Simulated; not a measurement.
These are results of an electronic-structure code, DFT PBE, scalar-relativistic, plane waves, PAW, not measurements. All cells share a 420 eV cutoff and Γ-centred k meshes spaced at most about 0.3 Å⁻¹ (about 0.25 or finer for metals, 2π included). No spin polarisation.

Each guess is relaxed in cell and atoms at zero pressure, on a coarse mesh first where it starts far from rest and then on a converged one. The steps can't lower the symmetry of the start, but it can rise. Energies are static (0 K, no zero-point motion).

This guess for Ti₆O (collinear spin from parallel moments) isn't its lowest structure:

```cif
data_structure
_symmetry_space_group_name_H-M 'Fm-3m'
_symmetry_Int_Tables_number 225
_cell_length_a 7.4335
_cell_length_b 7.4335
_cell_length_c 7.4335
_cell_angle_alpha 90.000
_cell_angle_beta 90.000
_cell_angle_gamma 90.000
_cell_volume 410.76
loop_
_atom_site_label
_atom_site_type_symbol
_atom_site_symmetry_multiplicity
_atom_site_Wyckoff_symbol
_atom_site_fract_x
_atom_site_fract_y
_atom_site_fract_z
_atom_site_occupancy
Ti1 Ti 24 e 0.19682 0.00000 0.00000 1
O1 O 4 a 0.00000 0.00000 0.00000 1
```

Q: What does it relax into?

A: Fm-3m at 14.7 Å³/atom → Fm-3m at 18.5 Å³/atom. Conventional cell: a = 8.032 Å. Ti has 1 O at 2.07 Å, 4 Ti at 2.75 Å and 4 Ti at 2.93 Å; O is surrounded by 6 Ti at 2.07 Å.

```
CELL_PARAMETERS angstrom
0.00000 4.01586 4.01586
4.01586 0.00000 4.01586
4.01586 4.01586 0.00000
ATOMIC_POSITIONS crystal
Ti 0.74208 0.25792 0.25792
Ti 0.25792 0.74208 0.74208
Ti 0.25792 0.74208 0.25792
Ti 0.74208 0.25792 0.74208
Ti 0.25792 0.25792 0.74208
Ti 0.74208 0.74208 0.25792
O 0.00000 0.00000 0.00000
```

Q: Compare it with the lowest Ti₆O structure at this level.

A: It lies 0.83 eV/atom above the lowest of the 6 forms computed, a structure that the Crystallography Open Database (COD) lists. Space group P-31c (No. 163), trigonal, a = 5.115 Å, c = 9.488 Å. Around Ti lie 1 O at 2.09 Å and 12 Ti at 2.83–3.03 Å; around O lie 6 Ti at 2.09 Å. That form has 15.4 Å³/atom and no gap on its mesh, nor has the guess's end. Counting Ti atoms around O (those within 1.25 times the shortest such distance or 1.15 times the sum of covalent radii, 1.27 where that leaves under three), the guess's end and the lowest form both have O 6. Another listed form, in P-31m, lies only 12 meV/atom higher, within the functional's error.

A magnetic state wasn't ruled out in cells without spin, among them P-31c. Some types were kept out of the candidates beforehand, so the set may lack a known form.

The guess keeps its oxygen-centred Ti₆ octahedra but ends as a poor metal packing. Oxygen has six Ti neighbours in both this structure and the lowest form, at 2.07 and 2.09 Å, so the local Ti–O bonding can hardly account for the 0.83 eV/atom between them. The difference lies mainly in the titanium framework. In the cubic cell, Ti occupies three quarters of the sites of a slightly distorted face-centred cubic array, leaving large cavities and only eight close Ti neighbours instead of twelve. In so metal-rich a suboxide, most of the cohesion comes from delocalised Ti d bonding, which the missing neighbours weaken; the somewhat shorter Ti–Ti contacts of 2.75 Å evidently don't make up for them. The trigonal form fits the familiar picture of oxygen ordered in octahedral interstices of hexagonal close-packed titanium, which keeps the metal framework nearly intact. The small separation from the P-31m form probably reflects a different oxygen ordering in a similar host. Whether the cubic structure is a true local minimum or a saddle point held by symmetry remains open.
